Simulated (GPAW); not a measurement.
# PbS (Galena) (Fm-3m) in GPAW: relaxation of cell and atoms with PBE+D4

Aim: the relaxation of cell and atoms of PbS (Galena) with PBE+D4.

Program: GPAW 26.7.0. These are calculated values, not measurements. Logs are shortened: lines on timing, memory, paths and dates and some standing lists are left out, and cuts for length are marked. The log counts tension as positive stress, the text compression.

### Step 1. The crystal as given

The structure is cubic, space group Fm-3m (No. 225). Conventional cell: a = 5.931 Å, b = 5.931 Å, c = 5.931 Å, α = 90.00°, β = 90.00°, γ = 90.00°. Pb (site symmetry m-3m) has 6 S at 2.97 Å as nearest neighbours. Around S (site symmetry m-3m) lie 6 Pb at 2.97 Å.

### Step 2. Relaxation of cell and atoms, PBE+D4

Input file run.py:

```python
from ase import Atoms
from ase.calculators.mixing import SumCalculator
from ase.filters import FrechetCellFilter
from ase.io import write
from ase.optimize import FIRE
from dftd4.ase import DFTD4
from gpaw import GPAW, PW

atoms = Atoms(['Pb', 'S'],
              cell=[[0.0, 2.96575, 2.96575],
                    [2.96575, 0.0, 2.96575],
                    [2.96575, 2.96575, 0.0]],
              scaled_positions=[[0.0, 0.0, 0.0],
                                [0.5, 0.5, 0.5]],
              pbc=True)

calc = GPAW(mode=PW(600),
            xc='PBE',
            kpts={'size': (8, 8, 8), 'gamma': True},
            occupations={'name': 'fermi-dirac', 'width': 0.05},
            nbands=19,
            convergence={'density': 1e-05, 'forces': 0.0001},
            maxiter=150,
            txt='gpaw.txt')
atoms.calc = SumCalculator([calc, DFTD4(method='pbe')])
opt = FIRE(FrechetCellFilter(atoms), trajectory='relax.traj', logfile='-')
done = opt.run(fmax=0.02, steps=100)
calc.write('gs.gpw')
write('result.traj', atoms)
print('Converged:', done)
print('Cell:', atoms.cell.cellpar().round(4))
print('Volume:', round(atoms.get_volume(), 4))
print(atoms.get_scaled_positions().round(5))
```

Potentials or basis: GPAW PAW data sets (gpaw-data 1.2.1), pw.

Run with:

```console
$ OMP_NUM_THREADS=1 python run.py
```

gpaw.txt:

```text
__  _  _
 | _ |_)|_||  |
 |__||  | ||/\| - 26.7.0

Input parameters:
  mode=PW(ecut=600.0),
  convergence={'density': 1e-05, 'forces': 0.0001},
  kpts=MonkhorstPack(size=(8, 8, 8), gamma=True),
  maxiter=150,
  nbands=19,
  occupations=Occupations(name='fermi-dirac', width=0.05),
  xc=XC(name='PBE')

Diagonalizing LCAO Hamiltonian
Converting LCAO to pw mode

                S

       Pb

Atoms  # Å, Bohr magnetons
|   | symbol |        x |        y |        z |    initial magnetic moments |
|---|--------|----------|----------|----------|-----------------------------|
| 0 |     Pb | 0.000000 | 0.000000 | 0.000000 | ( 0.0000,  0.0000,  0.0000) |
| 1 |      S | 2.965750 | 2.965750 | 2.965750 | ( 0.0000,  0.0000,  0.0000) |

Unit cell  # Å
| periodic |        x |        y |        z |  lengths |    angles |
|----------|----------|----------|----------|----------|-----------|
|      yes | 0.000000 | 2.965750 | 2.965750 | 4.194204 | 60.000000 |
|      yes | 2.965750 | 0.000000 | 2.965750 | 4.194204 | 60.000000 |
|      yes | 2.965750 | 2.965750 | 0.000000 | 4.194204 | 60.000000 |

Number of symmetries: 48
Symmetry operations  # r_c * U_cc + t_c -> r_c
|    | kind |            matrix            |
|----|------|------------------------------|
|  0 |  σ   |  1, 0, 0,  1, 0,-1,  1,-1, 0 |
|  1 |  C2  |  1, 0, 0,  1,-1, 0,  1, 0,-1 |
|  2 |  E   |  1, 0, 0,  0, 1, 0,  0, 0, 1 |
|  3 |  σ   |  1, 0, 0,  0, 0, 1,  0, 1, 0 |
|  4 |  C4  |  1, 0,-1,  1, 0, 0,  1,-1, 0 |
|  5 |  S6  |  1, 0,-1,  1,-1, 0,  1, 0, 0 |
|  6 |  σ   |  1, 0,-1,  0, 1,-1,  0, 0,-1 |
|  7 |  C3  |  1, 0,-1,  0, 0,-1,  0, 1,-1 |
|  8 |  S6  |  1,-1, 0,  1, 0, 0,  1, 0,-1 |
|  9 |  C4  |  1,-1, 0,  1, 0,-1,  1, 0, 0 |
| 10 |  C3  |  1,-1, 0,  0,-1, 1,  0,-1, 0 |
| 11 |  σ   |  1,-1, 0,  0,-1, 0,  0,-1, 1 |
| 12 |  σ   |  0, 1, 0,  1, 0, 0,  0, 0, 1 |
| 13 |  C4  |  0, 1, 0,  0, 1,-1, -1, 1, 0 |
| 14 |  C3  |  0, 1, 0,  0, 0, 1,  1, 0, 0 |
| 15 |  S6  |  0, 1, 0, -1, 1, 0,  0, 1,-1 |
| 16 |  C2  |  0, 1,-1,  1, 0,-1,  0, 0,-1 |
| 17 |  σ   |  0, 1,-1,  0, 1, 0, -1, 1, 0 |
| 18 |  S4  |  0, 1,-1,  0, 0,-1,  1, 0,-1 |
| 19 |  C4  |  0, 1,-1, -1, 1, 0,  0, 1, 0 |
| 20 |  C3  |  0, 0, 1,  1, 0, 0,  0, 1, 0 |
| 21 |  σ   |  0, 0, 1,  0, 1, 0,  1, 0, 0 |
| 22 |  S6  |  0, 0, 1,  0,-1, 1, -1, 0, 1 |
| 23 |  C4  |  0, 0, 1, -1, 0, 1,  0,-1, 1 |
| 24 |  S4  |  0, 0,-1,  1, 0,-1,  0, 1,-1 |
| 25 |  C3  |  0, 0,-1,  0, 1,-1,  1, 0,-1 |
| 26 |  C2  |  0, 0,-1,  0,-1, 0, -1, 0, 0 |
| 27 |  S6  |  0, 0,-1, -1, 0, 0,  0,-1, 0 |
| 28 |  S4  |  0,-1, 1,  1,-1, 0,  0,-1, 0 |
| 29 |  C4  |  0,-1, 1,  0, 0, 1, -1, 0, 1 |
| 30 |  C2  |  0,-1, 1,  0,-1, 0,  1,-1, 0 |
| 31 |  σ   |  0,-1, 1, -1, 0, 1,  0, 0, 1 |
| 32 |  C3  |  0,-1, 0,  1,-1, 0,  0,-1, 1 |
| 33 |  S6  |  0,-1, 0,  0, 0,-1, -1, 0, 0 |
| 34 |  S4  |  0,-1, 0,  0,-1, 1,  1,-1, 0 |
| 35 |  C2  |  0,-1, 0, -1, 0, 0,  0, 0,-1 |
| 36 |  C2  | -1, 1, 0,  0, 1, 0,  0, 1,-1 |
| 37 |  S6  | -1, 1, 0,  0, 1,-1,  0, 1, 0 |
| 38 |  S4  | -1, 1, 0, -1, 0, 1, -1, 0, 0 |
| 39 |  C3  | -1, 1, 0, -1, 0, 0, -1, 0, 1 |
| 40 |  S6  | -1, 0, 1,  0, 0, 1,  0,-1, 1 |
| 41 |  C2  | -1, 0, 1,  0,-1, 1,  0, 0, 1 |
| 42 |  C3  | -1, 0, 1, -1, 1, 0, -1, 0, 0 |
| 43 |  S4  | -1, 0, 1, -1, 0, 0, -1, 1, 0 |
| 44 |  C2  | -1, 0, 0,  0, 0,-1,  0,-1, 0 |
| 45 |  i   | -1, 0, 0,  0,-1, 0,  0, 0,-1 |
| 46 |  σ   | -1, 0, 0, -1, 1, 0, -1, 0, 1 |
| 47 |  C2  | -1, 0, 0, -1, 0, 1, -1, 1, 0 |

BZ-sampling:
  Number of BZ points: 512
  Number of IBZ points: 29

  Monkhorst-Pack size: [8, 8, 8]
  Monkhorst-Pack shift: [0.0625, 0.0625, 0.0625]

K-points  # in reciprocal-cell coordinates
|     |                                coordinates |     weight |
|-----|--------------------------------------------|------------|
|   0 | (  0.00000000,   0.00000000,   0.00000000) | 0.00195312 |
|   1 | (  0.12500000,   0.12500000,   0.00000000) | 0.01171875 |
|   2 | (  0.12500000,   0.12500000,   0.12500000) | 0.01562500 |
|   3 | (  0.25000000,   0.12500000,   0.12500000) | 0.02343750 |
|   4 | (  0.25000000,   0.25000000,   0.00000000) | 0.01171875 |
|   5 | (  0.25000000,   0.25000000,   0.12500000) | 0.04687500 |
|   6 | (  0.25000000,   0.25000000,   0.25000000) | 0.01562500 |
|   7 | (  0.37500000,   0.25000000,  -0.37500000) | 0.04687500 |
|   8 | (  0.37500000,   0.25000000,   0.12500000) | 0.04687500 |
|   9 | (  0.37500000,   0.25000000,   0.25000000) | 0.04687500 |
| ... |                                            |            |
|  28 | (  0.50000000,   0.50000000,   0.50000000) | 0.00781250 |

Plane wave coefficients: 1807
Cutoff: 600.0 eV

Spin-components: 1 (collinear spins)
Bands:           19
Projectors:      11
Spin-degeneracy: 2
Datatype:        complex128

Parallelization:
  kpt:    1
  domain: 1
  band:   1

Density:
  Valence electrons: 20.0
  Components: 1
  Grid points: [24 24 24]
  Charge: 0.0  # |e|

Potential:
  Grid points: [24 24 24]

species:
  Pb:
    name:    Lead
    Z:       82.0
    valence: 14
    core:    68
    charge:  0.0  # [|e|]
    compensation charges:
      type: gauss
      rc: 0.38  # [Å]
      lmax: 2
    cutoffs:
      filter: 2.36  # [Å]
      core: 2.43  # [Å]
    projectors
    | kind |    occ | energy [eV] | rcut [Å] |
    |------|--------|-------------|----------|
    |   6s |  2.000 |     -11.969 |    1.259 |
    |   6p |  2.000 |      -3.506 |    1.275 |
    |   5d | 10.000 |     -21.211 |    1.217 |
    |    s |        |      15.243 |    1.259 |
    |    p |        |      23.705 |    1.275 |
    |    d |        |       6.001 |    1.217 |

    Using partial waves for Pb as LCAO basis

  S:
    name:    Sulfur
    Z:       16.0
    valence: 6
    core:    10
    charge:  0.0  # [|e|]
    compensation charges:
      type: gauss
      rc: 0.24  # [Å]
      lmax: 2
    cutoffs:
      filter: 1.77  # [Å]
      core: 1.66  # [Å]
    projectors
    | kind |    occ | energy [eV] | rcut [Å] |
    |------|--------|-------------|----------|
    |   3s |  2.000 |     -17.254 |    0.974 |
    |   3p |  4.000 |      -7.008 |    0.979 |
    |    s |        |       9.957 |    0.974 |
    |    p |        |      20.203 |    0.979 |
    |    d |        |       0.000 |    0.900 |

    Using partial waves for S as LCAO basis

Reference energy: -578132.083262  # eV

eigensolver:
  PPCG
  Converge bands: occupied
  niter=2

density mixing:
  MSR1-Mixer
  Pratt-step length: 0.05
  Maximum mixing coefficient: 0.75
  Old densities: 10
  SVD Regularization: 0.005
  Good broyden scale: 1.0
  Trust region scale: 1.0
  Backstep threshold: 4.0
  History deletion threshold: 6.0
  Fourier metric: weight=20.0, sigma=0.015

occupation numbers:
  Fermi-Dirac:
    width: 0.0500  # eV

poisson solver:
  ecut: 4800.0  # eV

xc functional:
  name: PBE with 2 nearest neighbor stencil

convergence criteria:
- Maximum integral of absolute [dens]ity change: 1e-05 electrons / valence electron
- Maximum change in the atomic [forces] across last 2 cycles: 0.0001 eV/Ang OR
Maximum error relative to the maximum force is below inf
- Maximum [total energy] change in last 3 cyles: 0.0005 eV / valence electron
- Maximum integral of absolute [eigenst]ate change: 4e-08 eV^2 / valence electron
maximum number of iterations: 150

SCF iterations
|iter     | |      energy | eigst |  dens |force |
|---------|-|-------------|-------|-------|------|
|iter:   1| |   -9.404908 | -0.15 |       |      |
|iter:   2| |   -9.296448 | -1.96 | -1.16 |      |
|iter:   3| |   -8.969022 | -1.65 | -1.21 |      |
|iter:   4| |   -8.971156 | -3.75 | -1.81 |      |
|iter:   5| |   -8.972242c| -4.21 | -2.16 |      |
|iter:   6| |   -8.972281c| -5.53 | -3.15 |      |
|iter:   7| |   -8.972287c| -6.56 | -3.63 |      |
|iter:   8| |   -8.972287c| -7.59c| -4.45 |      |
|iter:   9| |   -8.972287c| -7.61c| -5.18c|      |
|iter:  10| |   -8.972287c| -8.61c| -5.60c|-22.48c|

Converged in 10 steps
Energy contributions relative to reference atoms: (reference = -578132.083262)

Energy contributions:
  Kinetic:          18.607488
  Coulomb:         -18.978148
  Zero:              0.045789
  External:          0.000000
  Xc:               -8.647275
  Entropy:          -0.000281
  Spinorbit:         0.000000
  ----------------------------
  Free energy:      -8.972428
  Extrapolated:     -8.972287

dipole moment: (-25.074668, -25.074668, -25.074668)  # |e|*Ang

Fermi level: 6.426
Eigenvalues  # (at kpt = [0.000, 0.000, 0.000])
| band index |      eig [eV] | occ [0-2] |
|------------|---------------|-----------|
|          0 |       -10.580 |     2.000 |
|        ... |               |           |
|          2 |       -10.580 |     2.000 |
|          3 |       -10.571 |     2.000 |
|          4 |       -10.571 |     2.000 |
|          5 |        -7.359 |     2.000 |
|          6 |         0.258 |     2.000 |
|          7 |         4.051 |     2.000 |
[... 9 lines left out ...]
|         17 |        15.283 |     0.000 |
|         18 |        15.292 |     0.000 |

Gap: 0.308 eV
Transition (v -> c):
  (s=0, k=28, n=9, [0.50, 0.50, 0.50]) -> (s=0, k=28, n=10, [0.50, 0.50, 0.50])
No difference between direct/indirect transitions

Stress tensor  # eV/Ang^3
|         x |         y |         z |
|-----------|-----------|-----------|
| -0.012408 |  0.000000 |  0.000000 |
|  0.000000 | -0.012408 |  0.000000 |
|  0.000000 |  0.000000 | -0.012408 |

Forces  # eV/Ang
|        x |        y |       z |
|----------|----------|---------|
| -0.00000 |  0.00000 | 0.00000 |  # Pb   0
|  0.00000 | -0.00000 | 0.00000 |  # S    1

# Writing to gs.gpw (mode='')
```

It took 31 s on 1 thread of Arm Neoverse N1, shared host; peak memory 0.16 GiB.

What came out:

* Free energy: -9.7293 eV
* Pressure after relaxing: -0.1 GPa
* Band gap on the k mesh: 0.31 eV, direct
* Dispersion energy per atom: -0.378 eV

Final structure:
```cif
data_structure
_symmetry_space_group_name_H-M 'P 1'
_symmetry_Int_Tables_number 1
_cell_length_a 4.1942
_cell_length_b 4.1942
_cell_length_c 4.1942
_cell_angle_alpha 60.000
_cell_angle_beta 60.000
_cell_angle_gamma 60.000
_cell_volume 52.17
loop_
_atom_site_label
_atom_site_type_symbol
_atom_site_fract_x
_atom_site_fract_y
_atom_site_fract_z
_atom_site_occupancy
Pb1 Pb 0.00000 0.00000 0.00000 1
S1 S 0.50000 0.50000 0.50000 1
```

Caveat: the relaxation stopped at its first step, so nothing moved; the real-space grid changes only in steps as the cell moves; spin-orbit coupling is left out, which as a rule narrows the gap of such compounds by several tenths of an eV. A k mesh can miss the band edges.
